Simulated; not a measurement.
This script for a convergence test of the plane-wave cutoff of Tl₂S, space group P-3m1 with the DFT code, driven from Python holds a mistake.

`ecut_tl2s.py`:
```python
from dataclasses import dataclass
import warnings

import dft
import matplotlib.pyplot as plt


@dataclass(frozen=True)
class Options:
    mesh: tuple[int, ...] = (6, 6, 4)
    smearing: str = "Fixed"
    functional: str = "PBEsol"


cfg = Options()

warnings.simplefilter("ignore", dft.DeckWarning)

lattice = dft.Lattice.of(
    (4.05, 0.0, 0.0),
    (-2.025, 3.5074, 0.0),
    (0.0, 0.0, 6.06333),
)
sites = [
    ("Tl", (1 / 3, 2 / 3, 0.7258)),
    ("Tl", (2 / 3, 1 / 3, 0.2742)),
    ("S", (0.0, 0.0, 0.0)),
]
xtal = dft.Crystal(lattice=lattice)
for symbol, position in sites:
    xtal = xtal.atom(symbol, position)

job = (
    xtal.calculation()
    .kpoints(*cfg.mesh, center="gamma")
    .occupations(cfg.smearing)
    .functional(cfg.functional)
    .band_table()
)

rows = []
for value in [250, 325, 400, 475, 550]:
    data = job.basis(value).run().report
    rows.append((value, data["free_energy_ev"] / len(data["lattice"]["sites"]), data["n_iterations"], data["gap_by_band_count_ev"], data["n_pw"]))

print(" cutoff (eV)   F/atom (eV)    iterations  gap by band count (eV)   plane waves")
for row in rows:
    print(f"{str(row[0]):>12s}  {row[1]:12.5f}  {row[2]:12d}  {row[3]:22.3f}  {row[4]:12d}")

for row in rows[:-1]:
    shift = 1000 * (row[1] - rows[-1][1])
    print(f"{row[0]}: {shift:+.2f} meV/atom" + ("  (within 5 meV)" if abs(shift) < 5 else ""))
plt.figure(figsize=(4.5, 3))
plt.plot([str(row[0]) for row in rows], [1000 * (row[1] - rows[-1][1]) for row in rows], "o-")
plt.xlabel("cutoff (eV)")
plt.ylabel("F - F(last) (meV/atom)")
plt.tight_layout()
plt.savefig("ecut.png", dpi=100)
```

Running `python ecut_tl2s.py` prints:
```text
RunWarning: iter 1: σ=0 fill of 16 bands saw a band overlap (occupied 8.6160 eV > unoccupied 7.5991 eV) — on an unconverged iterate often a transient of an unconverged empty band; one that stands at [...]
RunWarning: the bands overlap at the fill by count (16 filled at each k-point of a channel): the highest filled level, 8.543915 eV at k-index 0, stands 0.9635 eV over the lowest empty one, 7.580386 [...]
 cutoff (eV)   F/atom (eV)    iterations  gap by band count (eV)   plane waves
         250   -7825.22571             7                  -0.964           783
         325   -7825.69474             6                  -0.992          1139
         400   -7825.70373             6                  -0.993          1567
         475   -7825.70478             6                  -0.994          1983
         550   -7825.70491             6                  -0.994          2537
250: +479.20 meV/atom
325: +10.17 meV/atom
400: +1.19 meV/atom  (within 5 meV)
475: +0.13 meV/atom  (within 5 meV)
```
(Warnings from the package without file and line, shortened, repeats left out.)

The script ran to its end, but the result can't be trusted. Why?

The fault: fixed occupations, though the bands overlap at this level of theory. Mended:

```diff
--- before
+++ after
@@ -10,3 +10,4 @@
     mesh: tuple[int, ...] = (6, 6, 4)
-    smearing: str = "Fixed"
+    smearing: str = "fermi_dirac"
+    sigma: float = 0.1
     functional: str = "PBEsol"
@@ -35,5 +36,4 @@
     .kpoints(*cfg.mesh, center="gamma")
-    .occupations(cfg.smearing)
+    .occupations(cfg.smearing, width=cfg.sigma)
     .functional(cfg.functional)
-    .band_table()
 )
@@ -43,7 +43,7 @@
     data = job.basis(value).run().report
-    rows.append((value, data["free_energy_ev"] / len(data["lattice"]["sites"]), data["n_iterations"], data["gap_by_band_count_ev"], data["n_pw"]))
+    rows.append((value, data["free_energy_ev"] / len(data["lattice"]["sites"]), data["n_iterations"], data["n_pw"]))
 
-print(" cutoff (eV)   F/atom (eV)    iterations  gap by band count (eV)   plane waves")
+print(" cutoff (eV)   F/atom (eV)    iterations   plane waves")
 for row in rows:
-    print(f"{str(row[0]):>12s}  {row[1]:12.5f}  {row[2]:12d}  {row[3]:22.3f}  {row[4]:12d}")
+    print(f"{str(row[0]):>12s}  {row[1]:12.5f}  {row[2]:12d}  {row[3]:12d}")
```

After the fix:

`python ecut_tl2s.py` gives:
```text
 cutoff (eV)   F/atom (eV)    iterations   plane waves
         250   -7825.23350             7           783
         325   -7825.70288             6          1139
         400   -7825.71187             6          1567
         475   -7825.71293             6          1983
         550   -7825.71306             6          2537
250: +479.56 meV/atom
325: +10.18 meV/atom
400: +1.19 meV/atom  (within 5 meV)
475: +0.14 meV/atom  (within 5 meV)
```

Caveats:
- For a metal this k-point mesh is coarse: on a finer one energies can move by several to tens of meV an atom and pressures by half a GPa or more, differences at one mesh by less.
- Spin-orbit coupling, which matters for elements this heavy, is left out.
- The starting cell is as deposited in a crystallographic database; the results hold for this polymorph, which needn't be the stable one.
- Shifts are counted from the last row, which is itself no proven limit.
- The script silences the warnings on its input, which a real study should read.
- Hardware and time: 7.5 s on 1 thread of Arm Neoverse V2, with other jobs on the host, peak memory 0.46 GiB.
